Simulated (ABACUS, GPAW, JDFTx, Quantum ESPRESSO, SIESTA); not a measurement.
## CrB2: programs and potentials compared

```
Cr B
1.0
     2.97000    0.00000    0.00000
    -1.48500    2.57210    0.00000
     0.00000    0.00000    3.07000
Cr B
1 2
Cartesian
  -0.0009 0.0522 0.0087
  1.4756 0.8775 1.4885
  0.0186 1.6813 1.5774
```

Atoms were shifted at random by some hundredths of an Å from the given cell, which wasn't relaxed again for these runs.

Alike in all runs: task single point; functional PBEsol; k mesh 10 × 10 × 9; occupations fermi-dirac, width 0.05 eV; collinear spin, ferromagnetic start; no spin-orbit coupling. Pressure is positive in compression and, in plane waves, holds the error of the finite cutoff.

```tsv
program and potentials	plane-wave cutoff (eV)	notes	pressure (GPa)	net moment per atom (μB)	largest force (eV/Å)	energy over the undisturbed cell (meV/atom)
JDFTx, PseudoDojo-SR-PBEsol-0.4.1-standard with smoothed tails	1279	6.67 valence electrons an atom on average	-8.68	0.44	1.330	-
Quantum ESPRESSO, GBRV 1.5 PBEsol	612	6.67 valence electrons an atom on average	-10.11	0.39	1.305	21.93
GPAW, PAW data sets generated for this functional	800	4 valence electrons an atom on average	-8.75	0.40	1.323	22.35
ABACUS, PseudoDojo NC SR 0.4.1 PBEsol standard, plane waves	1293	6.67 valence electrons an atom on average	?	?	?	?
SIESTA, files PseudoDojo sr-pbesol-0.4.1-standard, DZP (energy shift 0.003 Ry; two zetas on semicore shells)	-	atomic basis; 6.67 valence electrons an atom on average	-7.28	0.43	1.355	21.63
```

**Question.** Estimate from the other rows what the run with ABACUS, PseudoDojo NC SR 0.4.1 PBEsol standard, plane waves gave.

**Answer.** Pressure -8.70 GPa; net moment per atom 0.44 μB; largest force 1.330 eV/Å; energy over the undisturbed cell 22.33 meV/atom. The other rows, which needn't bracket it: pressure -10.11 to -7.28; net moment per atom 0.39 to 0.44; largest force 1.305 to 1.355; energy over the undisturbed cell 21.63 to 22.35.

Wall-clock times with 3 atoms in the input: PBEsol single point in Quantum ESPRESSO, 2 min on 2 MPI ranks. The hosts were shared, so the times are rough. The version of Quantum ESPRESSO was 7.5.
